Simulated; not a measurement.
The system is Cr.

```xyz
1
Lattice="-0.0174 1.8156 1.8107 1.8310 -0.0170 1.8103 1.8559 1.8401 -0.0419" Properties=species:S:1:pos:R:3 pbc="T T T"
Cr    0.0000    0.0000    0.0000
```

This isn't the form of Cr at room conditions, which is bcc.

The cell isn't the ideal one: cell sheared at random, sigma 0.01, atoms nudged by 0.01 Å.

Base run:

- Program: an electronic-structure code
- Functional: PBE
- Potentials or basis: built-in PAW
- Cutoff: 420 eV (not typed: the program's choice for these potentials)
- k mesh: 10 × 10 × 10
- Occupations: fermi-dirac, width 0.05 eV
- Spin: collinear spin, ferromagnetic start
- Starting moments: [1.5] μB
- Fixed moment: 1.5 μB

Its results: pressure 0.3 GPa; site moments Cr +1.35 μB.

Problem. After a change of settings the same cell gave: pressure 89.3 GPa; site moments Cr +3.83 μB. Which change was it?
A. fixed moment from 1.5 μB to 6 μB; moments at the start from [1.5] to [6.0]
B. fixed moment from 1.5 μB to 4.5 μB; moments at the start from [1.5] to [4.5]
C. fixed moment from 1.5 μB to 0.8 μB; moments at the start from [1.5] to [0.8]
D. fixed moment from 1.5 μB to 3 μB; moments at the start from [1.5] to [3.0]

Solution. B.

Caveats: the total moment is fixed, so each spin has its own Fermi level; the thresholds are loose for stress; the pressure on the cell as given is tens of GPa (some runs).

Time and hardware: 7 timed runs behind this (PBE single point) took 4.9 to 6.8 s of wall time each (median 5.4 s), on 2 threads of Arm Neoverse V2. Launch command: `dft run input.yaml --threads 2 --pin off --max-ram 5632MiB --backend cpu --events-out ev --progress --plain --runs-dir out`. The hosts were shared with other jobs. The program was a development build.
